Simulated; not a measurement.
The system is CdAs2.

```
Cd As
1.0
    -4.01906    4.01906    2.36282
     4.01906   -4.01906    2.36282
     4.01906    4.01906   -2.36282
Cd As
2 4
Direct
  0.00000 0.00000 0.00000
  0.75000 0.25000 0.50000
  0.43671 0.62500 0.31171
  0.87500 0.68671 0.31171
  0.31329 0.12500 0.68829
  0.37500 0.56329 0.68829
```

The cell is a database's computed one.

Base run:

| Property | Result |
| --- | --- |
| Program | unnamed code |
| Functional | PBE0 |
| Potentials or basis | built-in PAW |
| Cutoff | 420 eV (not typed: the program's choice for these potentials) |
| k mesh | 4 × 4 × 4 |
| Occupations | fermi-dirac, width 0.05 eV |
| Spin | no spin polarisation |

Its results: band gap on the k mesh 1.48 eV, indirect (least direct gap 2.06 eV); pressure -0.4 GPa; largest force 0.118 eV/Å.

Task: The run is repeated on the same cell with these changes: functional from PBE0 to HSE06. What comes out?

Result: Band gap on the k mesh 0.88 eV, indirect (least direct gap 1.47 eV); pressure -0.2 GPa; largest force 0.101 eV/Å.

Caveats: the PAW data sets come from PBE, with cores solved anew for the run's functional, which leaves a small shift of forces and pressure; the thresholds are loose for stress.

Wall time of the runs with 6 atoms in the input: PBE0 single point, 39 s; HSE06 band structure, 2.5 min. They ran on one NVIDIA H100 GPU, with 2 threads of AMD EPYC 7R13 (Zen 3). This isn't a like-for-like benchmark. The hosts were shared with other jobs. The program was a development build.
